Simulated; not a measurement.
Crystal: Sc.

```
Sc
1.0
     3.30900    0.00000    0.00000
    -1.65450    2.86568    0.00000
     0.00000    0.00000    5.27330
Sc
2
Direct
  0.66667 0.33333 0.75000
  0.33333 0.66667 0.25000
```

Base run:

| Property | Result |
| --- | --- |
| Program | unnamed code |
| Functional | LDA |
| Potentials or basis | all-electron LAPW, scalar-relativistic |
| Cutoff | 168 eV |
| Density cutoff | 671 eV |
| Basis error allowed | 0.001 eV/atom |
| k mesh | 9 × 9 × 5 |
| Occupations | fermi-dirac, width 0.05 eV |
| Spin | no spin polarisation |

Its results: pressure -5.3 GPa.

Problem. After a change of settings the same cell gave: pressure -7.8 GPa. Which change was it?
A. functional from LDA to PBE
B. functional from LDA to PBE; occupations from fermi-dirac, width 0.05 eV to gaussian, width 0.1 eV
C. functional from LDA to r2SCAN
D. dispersion from none to D3(BJ)

Solution. D.

Dispersion adds attraction, which lowers the pressure at fixed volume and, as a term added to the energy, leaves the levels alone.

Caveats: pairwise dispersion overbinds metals, which lowers pressure and volume (some runs).

Not every run made on this cell is shown here.

Timing: 12 timed runs behind this (inputs of 2 atoms) needed 5.9 to 17 s of wall time each (median 6.8 s), on one thread of Arm Neoverse V2 or Intel Xeon at 2.7 GHz. Among them: PBE single point, 5.9 s; r2SCAN band structure, 8.4 s. This isn't a like-for-like benchmark. The hosts were shared, so the times are rough. The program was a development build.
